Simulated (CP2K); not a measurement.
Crystal: TiSi.

```
Ti Si
1.0
     3.79895    0.00000    0.00000
     0.00000    2.80027    0.00000
     0.00000    0.46896    2.76073
Ti Si
1 1
Direct
  0.00000 0.04484 0.04484
  0.50000 0.55666 0.55666
```

The cell comes from a database or a generator and needn't be the stable form of this composition.

Base run:

```yaml
Program: CP2K 2026.2
Functional: TASK
Potentials_or_basis: POTENTIAL_UZH Ti GTH-SCAN-q12, Si GTH-SCAN-q4; TZVP-MOLOPT-SCAN-GTH basis
Density_cutoff: 9184 eV
k_mesh: 7 × 10 × 10
Occupations: fermi-dirac, width 0.01 eV
Spin: no spin polarisation
```

Its results: band gap on the k mesh none (metal or under the smearing width); pressure 3.5 GPa; largest force 0.042 eV/Å.

Question: The run is repeated on the same cell with these changes: functional from TASK to r2SCAN; occupations from fermi-dirac, width 0.01 eV to fermi-dirac, width 0.0259 eV. What comes out?

Answer: Band gap on the k mesh none (metal or under the smearing width); pressure -1.7 GPa; largest force 0.049 eV/Å.

Caveats: the basis of atomic orbitals isn't converged, which shifts pressures, moduli and gaps; the potentials were made for another functional, which shifts forces and pressure (some runs).

Wall times with 2 atoms in the input: TASK band structure, 3.1 min; r2SCAN band structure, 3.3 min. They ran on one thread of Intel Xeon Platinum 8488C (Sapphire Rapids). Launch command: `OMP_NUM_THREADS=1 cp2k.psmp -i tisi_bands.inp -o tisi_bands.out`. The times give a sense of scale, and aren't a controlled comparison. The hosts were shared, so the times are rough.
